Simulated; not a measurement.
Pa:

```
Pa
1.0
    -1.96250    1.96250    1.61900
     1.96250   -1.96250    1.61900
     1.96250    1.96250   -1.61900
Pa
1
Direct
  0.00000 0.00000 0.00000
```

Base run:

- Program: an electronic-structure code
- Functional: PBE
- Potentials or basis: built-in PAW
- Cutoff: 420 eV (not typed: the program's choice for these potentials)
- k mesh: 11 × 11 × 11
- Occupations: fermi-dirac, width 0.05 eV
- Spin: no spin polarisation
- Hubbard terms: Pa f U = 5 eV

Its results: band gap on the k mesh none (metal or under the smearing width); pressure 13.8 GPa.

After a change of settings the same cell gave: band gap on the k mesh none (metal or under the smearing width); pressure 10.6 GPa. Which change was it?
A. hubbard terms from Pa f U = 5 eV to none; hubbard projectors from ortho-atomic (the default) to none
B. hubbard terms from Pa f U = 5 eV to Pa f U = 3 eV
C. hubbard terms from Pa f U = 5 eV to Pa f U = 4 eV

C.

Caveats: the magnetic or orbital state may not be the lowest; spin-orbit coupling is left out, which moves the levels of the heavy elements; U without spin polarisation on a metal has little footing; the U is typed as a test and isn't derived for this compound.

Wall times: PBE single point, 1.3 s; PBE+U single point (5 runs), 4.1 to 4.7 s each. They ran on 2 threads of Arm Neoverse V2. Launch command: `dft run input.yaml --threads 2 --pin off --max-ram 5632MiB --backend cpu --events-out ev --progress --plain --runs-dir out`. This isn't a like-for-like benchmark. The hosts were shared with other jobs. The program was a development build.
